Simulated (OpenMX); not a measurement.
# CdSe (Cadmoselite) (P6_3mc) in OpenMX: further runs

The runs below take CdSe (Cadmoselite) through band structure, single point, equation of state, with PBE, LDA.

All numbers are computed with OpenMX 3.8.5; they aren't measurements. Logs are shortened: lines on timing, memory, paths and dates and some standing lists are left out, and cuts for length are marked.

**Experimental background.**

A printed reference work, data compilation reports, for a bulk crystal of CdSe at 2 K: band gap 1.841 eV.

The results are compared with them further down.

### 1 Starting point

The structure is hexagonal, space group P6_3mc (No. 186). Conventional cell: a = 4.300 Å, b = 4.300 Å, c = 7.020 Å, α = 90.00°, β = 90.00°, γ = 120.00°. Cd (site symmetry 3m) is surrounded by 4 Se at 2.61 to 2.70 Å. Around Se (site symmetry 3m) lie 4 Cd at 2.61 to 2.70 Å.

### 2 Band structure, PBE

The input, CdSe.dat:

```
System.CurrrentDirectory             ./
System.Name                          CdSe
DATA.PATH                            ./DFT_DATA13
level.of.stdout                      1
level.of.fileout                     1
Species.Number                       2
<Definition.of.Atomic.Species
  Cd  Cd7.0-s3p2d2           Cd_PBE13
  Se  Se7.0-s3p2d2           Se_PBE13
Definition.of.Atomic.Species>

Atoms.Number                         4
Atoms.SpeciesAndCoordinates.Unit     FRAC
<Atoms.SpeciesAndCoordinates
    1  Cd    0.6666666667    0.3333333333    0.5000000000   6.000  6.000
    2  Cd    0.3333333333    0.6666666667    0.0000000000   6.000  6.000
    3  Se    0.6666666667    0.3333333333    0.8850000000   3.000  3.000
    4  Se    0.3333333333    0.6666666667    0.3850000000   3.000  3.000
Atoms.SpeciesAndCoordinates>

Atoms.UnitVectors.Unit               Ang
<Atoms.UnitVectors
     4.3000000000    0.0000000000    0.0000000000
    -2.1500000000    3.7239092363    0.0000000000
     0.0000000000    0.0000000000    7.0200000000
Atoms.UnitVectors>

scf.XcType                           GGA-PBE
scf.SpinPolarization                 off
scf.ElectronicTemperature            580.226
scf.energycutoff                     500.0
scf.maxIter                          100
scf.EigenvalueSolver                 band
scf.Kgrid                            7 7 5
scf.Mixing.Type                      rmm-diisk
scf.Init.Mixing.Weight               0.05
scf.Min.Mixing.Weight                0.001
scf.Max.Mixing.Weight                0.3
scf.Mixing.History                   25
scf.Mixing.StartPulay                8
scf.criterion                        1.0e-8
scf.stress.tensor                    on
MD.Type                              nomd
Band.dispersion                      on
Band.Nkpath                          9
<Band.kpath
   17   0.000000  0.000000  0.000000    0.500000  0.000000  0.000000  G M
   10   0.500000  0.000000  0.000000    0.333333  0.333333  0.000000  M K
   20   0.333333  0.333333  0.000000    0.000000  0.000000  0.000000  K G
    9   0.000000  0.000000  0.000000    0.000000  0.000000  0.500000  G A
   17   0.000000  0.000000  0.500000    0.500000  0.000000  0.500000  A L
   10   0.500000  0.000000  0.500000    0.333333  0.333333  0.500000  L H
   20   0.333333  0.333333  0.500000    0.000000  0.000000  0.500000  H A
    9   0.500000  0.000000  0.500000    0.500000  0.000000  0.000000  L M
    9   0.333333  0.333333  0.000000    0.333333  0.333333  0.500000  K H
Band.kpath>
```

Potentials or basis: OpenMX 2013 PBE set, Cd7.0-s3p2d2, Se7.0-s3p2d2, grid cutoff 500 Ry.

Command:

```bash
$ openmx CdSe.dat -nt 1 > CdSe.std
```

CdSe.out:

```text
Required cutoff energy (Ryd) for 3D-grids = 500.0000
      Used cutoff energy (Ryd) for 3D-grids = 498.2461, 498.2461, 516.8569
  Num. of grids of a-, b-, and c-axes = 50, 50, 96

  Num.Grid1.    50
  Num.Grid2.    50
  Num.Grid3.    96

  Cell_Volume =    758.579605224146 (Bohr^3)
  GridVol     =      0.003160748355 (Bohr^3)
  Cell vectors (bohr) of the grid cell (gtv)
    gtv_a =  0.162516435018,  0.000000000000,  0.000000000000
    gtv_b = -0.081258217509,  0.140743361259,  0.000000000000
    gtv_c =  0.000000000000,  0.000000000000,  0.138186212915
    |gtv_a| =  0.162516435018
    |gtv_b| =  0.162516435019
    |gtv_c| =  0.138186212915

***********************************************************

***********************************************************
                  SCF history at MD= 1
***********************************************************

   SCF=   1  NormRD=  1.000000000000  Uele= -14.483637706102
   SCF=   2  NormRD=  1.278089947260  Uele= -14.556665948350
   SCF=   3  NormRD=  1.238744635878  Uele= -14.575538155426
   SCF=   4  NormRD=  0.669377559556  Uele= -14.866066388828
   SCF=   5  NormRD=  0.412989609745  Uele= -14.995564231880
   SCF=   6  NormRD=  0.279657071438  Uele= -15.056039364401
   SCF=   7  NormRD=  0.198071571200  Uele= -15.085868201448
   SCF=   8  NormRD=  0.142628107424  Uele= -15.101629914475
   SCF=   9  NormRD=  0.010286687678  Uele= -15.124051144465
   SCF=  10  NormRD=  0.001821783094  Uele= -15.128719465910
   SCF=  11  NormRD=  0.000542956355  Uele= -15.127664707353
   SCF=  12  NormRD=  0.000025587548  Uele= -15.127752352634
   SCF=  13  NormRD=  0.000005683623  Uele= -15.127739629163
   SCF=  14  NormRD=  0.000001000292  Uele= -15.127739355428
   SCF=  15  NormRD=  0.000000320473  Uele= -15.127739683987
   SCF=  16  NormRD=  0.000000014175  Uele= -15.127739719556
   SCF=  17  NormRD=  0.000000001110  Uele= -15.127739722230

***********************************************************
        Total energy (Hartree) at MD = 1
***********************************************************

  Uele.        -15.127739722230

  Ukin.         84.914754822612
  UH0.        -936.338970390593
  UH1.           0.021949649256
  Una.         -71.456492018225
  Unl.          -1.584038855721
  Uxc0.        -18.162836303394
  Uxc1.        -18.162836303394
  Ucore.       834.141595831035
  Uhub.          0.000000000000
  Ucs.           0.000000000000
  Uzs.           0.000000000000
  Uzo.           0.000000000000
  Uef.           0.000000000000
  UvdW           0.000000000000
  Utot.       -126.626873568425

  Note:
[... 19 lines left out ...]
  (see also PRB 72, 045121(2005) for the energy contributions)

  Chemical potential (Hartree)      -0.171172549235

***********************************************************
           Eigenvalues (Hartree) of SCF KS-eq.
***********************************************************

   Chemical Potential (Hatree) =  -0.17117254923505
   Number of States            =  35.99999999999999
   Eigenvalues
              Up-spin           Down-spin

   kloop=0
   k1=  -0.42857 k2=  -0.42857 k3=  -0.40000

    1   -0.63585098125083  -0.63585098125083
    2   -0.63481038787677  -0.63481038787677
    3   -0.47518523646199  -0.47518523646199
    4   -0.47481845540267  -0.47481845540267
    5   -0.47367031593325  -0.47367031593325
    6   -0.47354863306986  -0.47354863306986
[... 16 lines left out ...]
   23    0.05595810047035   0.05595810047035
   24    0.09281744329700   0.09281744329700
   [... 52 higher levels ...]

   kloop=1
   k1=  -0.42857 k2=  -0.42857 k3=  -0.20000

    1   -0.63683650383959  -0.63683650383959
    2   -0.63412010064158  -0.63412010064158
    3   -0.47653067338900  -0.47653067338900
    4   -0.47521291985857  -0.47521291985857
    5   -0.47262276656800  -0.47262276656800
    6   -0.47161184329923  -0.47161184329923
[... 16 lines left out ...]
   23    0.04651940131828   0.04651940131828
   24    0.11088488786703   0.11088488786703
   [... 52 higher levels ...]

   [... 120 further k-points ...]

   kloop=122
   k1=   0.00000 k2=  -0.00000 k3=   0.00000

    1   -0.65108958816979  -0.65108958816979
    2   -0.63814969455106  -0.63814969455106
    3   -0.48136632546701  -0.48136632546701
    4   -0.48097367527245  -0.48097367527245
    5   -0.47942590016820  -0.47942590016820
    6   -0.47895412664697  -0.47895412664697
[... 16 lines left out ...]
   23    0.03611697621323   0.03611697621323
   24    0.06903815283106   0.06903815283106
   [... 52 higher levels ...]

***********************************************************
                   Mulliken populations
***********************************************************

  Total spin moment (muB)   0.000000000

                    Up spin      Down spin     Sum           Diff
      1   Cd      5.820237505  5.820237505  11.640475010   0.000000000
      2   Cd      5.820237505  5.820237505  11.640475010   0.000000000
      3   Se      3.179762495  3.179762495   6.359524990   0.000000000
      4   Se      3.179762495  3.179762495   6.359524990   0.000000000

 Sum of MulP: up   =    18.00000 down          =    18.00000
              total=    36.00000 ideal(neutral)=    36.00000

  Decomposed Mulliken populations

    1   Cd          Up spin      Down spin     Sum           Diff
            multiple
  s           0    0.446096326  0.446096326   0.892192652   0.000000000
   sum over m      0.446096326  0.446096326   0.892192652   0.000000000
  s           1   -0.001400796 -0.001400796  -0.002801592   0.000000000
   sum over m     -0.001400796 -0.001400796  -0.002801592   0.000000000
  s           2   -0.005198701 -0.005198701  -0.010397401   0.000000000
   sum over m     -0.005198701 -0.005198701  -0.010397401   0.000000000
   sum over m+mul  0.439496829  0.439496829   0.878993658   0.000000000
  px          0    0.123002058  0.123002058   0.246004116   0.000000000
  py          0    0.123087368  0.123087368   0.246174736   0.000000000
  pz          0    0.119298523  0.119298523   0.238597045   0.000000000
   sum over m      0.365387949  0.365387949   0.730775897   0.000000000
  px          1   -0.005318615 -0.005318615  -0.010637230   0.000000000
  py          1   -0.005312627 -0.005312627  -0.010625253   0.000000000
  pz          1   -0.005773258 -0.005773258  -0.011546515   0.000000000
   sum over m     -0.016404499 -0.016404499  -0.032808999   0.000000000
   sum over m+mul  0.348983449  0.348983449   0.697966898   0.000000000
  d3z^2-r^2   0    0.993268146  0.993268146   1.986536293   0.000000000
  dx^2-y^2    0    0.992933991  0.992933991   1.985867982   0.000000000
  dxy         0    0.992937998  0.992937998   1.985875995   0.000000000
  dxz         0    0.995014903  0.995014903   1.990029806   0.000000000
  dyz         0    0.995012155  0.995012155   1.990024310   0.000000000
   sum over m      4.969167193  4.969167193   9.938334385   0.000000000
  d3z^2-r^2   1    0.014987900  0.014987900   0.029975799   0.000000000
  dx^2-y^2    1    0.013031320  0.013031320   0.026062640   0.000000000
  dxy         1    0.013090848  0.013090848   0.026181696   0.000000000
  dxz         1    0.010738229  0.010738229   0.021476458   0.000000000
  dyz         1    0.010741737  0.010741737   0.021483475   0.000000000
   sum over m      0.062590034  0.062590034   0.125180068   0.000000000
   sum over m+mul  5.031757227  5.031757227  10.063514454   0.000000000

    2   Cd          Up spin      Down spin     Sum           Diff
            multiple
  s           0    0.446096326  0.446096326   0.892192652   0.000000000
   sum over m      0.446096326  0.446096326   0.892192652   0.000000000
  s           1   -0.001400796 -0.001400796  -0.002801592   0.000000000
   sum over m     -0.001400796 -0.001400796  -0.002801592   0.000000000
  s           2   -0.005198701 -0.005198701  -0.010397401   0.000000000
   sum over m     -0.005198701 -0.005198701  -0.010397401   0.000000000
   sum over m+mul  0.439496829  0.439496829   0.878993658   0.000000000
  px          0    0.123002058  0.123002058   0.246004116   0.000000000
  py          0    0.123087368  0.123087368   0.246174736   0.000000000
  pz          0    0.119298523  0.119298523   0.238597045   0.000000000
   sum over m      0.365387949  0.365387949   0.730775897   0.000000000
  px          1   -0.005318615 -0.005318615  -0.010637230   0.000000000
  py          1   -0.005312627 -0.005312627  -0.010625253   0.000000000
  pz          1   -0.005773258 -0.005773258  -0.011546515   0.000000000
   sum over m     -0.016404499 -0.016404499  -0.032808999   0.000000000
   sum over m+mul  0.348983449  0.348983449   0.697966898   0.000000000
  d3z^2-r^2   0    0.993268146  0.993268146   1.986536293   0.000000000
  dx^2-y^2    0    0.992933991  0.992933991   1.985867982   0.000000000
  dxy         0    0.992937998  0.992937998   1.985875995   0.000000000
  dxz         0    0.995014903  0.995014903   1.990029806   0.000000000
  dyz         0    0.995012155  0.995012155   1.990024310   0.000000000
   sum over m      4.969167193  4.969167193   9.938334385   0.000000000
[... 40 lines left out ...]
    4   Se          Up spin      Down spin     Sum           Diff
            multiple
  s           0    0.950426655  0.950426655   1.900853309   0.000000000
   sum over m      0.950426655  0.950426655   1.900853309   0.000000000
  s           1    0.001832120  0.001832120   0.003664239   0.000000000
   sum over m      0.001832120  0.001832120   0.003664239   0.000000000
  s           2    0.000835459  0.000835459   0.001670918   0.000000000
   sum over m      0.000835459  0.000835459   0.001670918   0.000000000
   sum over m+mul  0.953094233  0.953094233   1.906188466   0.000000000
  px          0    0.737106621  0.737106621   1.474213241   0.000000000
  py          0    0.737064260  0.737064260   1.474128521   0.000000000
  pz          0    0.747117719  0.747117719   1.494235439   0.000000000
   sum over m      2.221288601  2.221288601   4.442577201   0.000000000
  px          1   -0.005904917 -0.005904917  -0.011809834   0.000000000
  py          1   -0.005900111 -0.005900111  -0.011800222   0.000000000
  pz          1   -0.006187622 -0.006187622  -0.012375245   0.000000000
   sum over m     -0.017992650 -0.017992650  -0.035985300   0.000000000
   sum over m+mul  2.203295950  2.203295950   4.406591901   0.000000000
  d3z^2-r^2   0    0.008694284  0.008694284   0.017388568   0.000000000
  dx^2-y^2    0    0.009672944  0.009672944   0.019345888   0.000000000
  dxy         0    0.009679250  0.009679250   0.019358500   0.000000000
  dxz         0    0.008565192  0.008565192   0.017130384   0.000000000
  dyz         0    0.008571971  0.008571971   0.017143941   0.000000000
   sum over m      0.045183640  0.045183640   0.090367280   0.000000000
  d3z^2-r^2   1   -0.008571807 -0.008571807  -0.017143613   0.000000000
  dx^2-y^2    1   -0.004363552 -0.004363552  -0.008727104   0.000000000
  dxy         1   -0.004362466 -0.004362466  -0.008724933   0.000000000
  dxz         1   -0.002258690 -0.002258690  -0.004517380   0.000000000
  dyz         1   -0.002254813 -0.002254813  -0.004509626   0.000000000
   sum over m     -0.021811329 -0.021811329  -0.043622657   0.000000000
   sum over m+mul  0.023372311  0.023372311   0.046744623   0.000000000

***********************************************************
       xyz-coordinates (Ang) and forces (Hartree/Bohr)
***********************************************************

<coordinates.forces
  4
    1    Cd     2.15000   1.24130   3.51000   0.000118608262 -0.000058479504  0.006409517348
    2    Cd    -0.00000   2.48261   0.00000  -0.000118607784  0.000058479300  0.006409517341
    3    Se     2.15000   1.24130   6.21270   0.000133702855 -0.000067369715 -0.006413868095
    4    Se    -0.00000   2.48261   2.70270  -0.000133703334  0.000067369920 -0.006413868092
coordinates.forces>

***********************************************************
       Fractional coordinates of the final structure
***********************************************************

     1     Cd     0.66666666670000   0.33333333330000   0.50000000000000
     2     Cd     0.33333333330000   0.66666666670000   0.00000000000000
     3     Se     0.66666666670000   0.33333333330000   0.88500000000000
     4     Se     0.33333333330000   0.66666666670000   0.38500000000000
```

It took 2.1 min on 1 thread of Arm Neoverse V2, shared host; peak memory 1.2 GiB.

What came out:

```yaml
Free_energy: -3445.6928 eV
Pressure: 3.6 GPa
Largest_force: 0.330 eV/Å
Band_gap_on_the_k_mesh: 0.89 eV, direct
Band_gap_along_the_path: 0.89 eV, direct
Mulliken_charges: Cd +0.36; Se -0.36 e
```

Forces in eV/Å, atoms in the order of the input:
```
Cd   0.006 -0.003  0.330
Cd  -0.006  0.003  0.330
Se   0.007 -0.003 -0.330
Se  -0.007  0.003 -0.330
```

Levels at the corners of the path, in eV from the valence-band top:
```csv
point,band 14,band 15,band 16,band 17,band 18,band 19,band 20,band 21,band 22,band 23
Γ,-0.75,-0.74,-0.01,-0.01,0.00,0.89,2.22,5.86,5.86,6.12
M,-3.72,-2.58,-1.89,-1.25,-0.85,3.34,3.37,4.91,6.29,6.68
K,-3.84,-3.11,-1.82,-1.81,-1.81,4.55,4.87,4.87,7.25,7.25
Γ,-0.75,-0.74,-0.01,-0.01,0.00,0.89,2.22,5.86,5.86,6.12
A,-2.56,-0.39,-0.39,-0.39,-0.39,2.49,2.49,6.05,6.05,6.26
L,-4.24,-1.41,-1.41,-1.30,-1.30,3.06,3.06,4.83,4.83,8.19
H,-4.12,-2.53,-2.53,-1.07,-1.07,3.88,3.88,6.13,6.13,6.35
A|L,-2.56,-0.39,-0.39,-0.39,-0.39,2.49,2.49,6.05,6.05,6.26
M|K,-3.72,-2.58,-1.89,-1.25,-0.85,3.34,3.37,4.91,6.29,6.68
H,-4.12,-2.53,-2.53,-1.07,-1.07,3.88,3.88,6.13,6.13,6.35
```

Caveat: Mulliken charges move with the basis; the basis of atomic orbitals isn't converged, which shifts pressures, moduli and gaps.

(Part 1 of 3 ends here.)
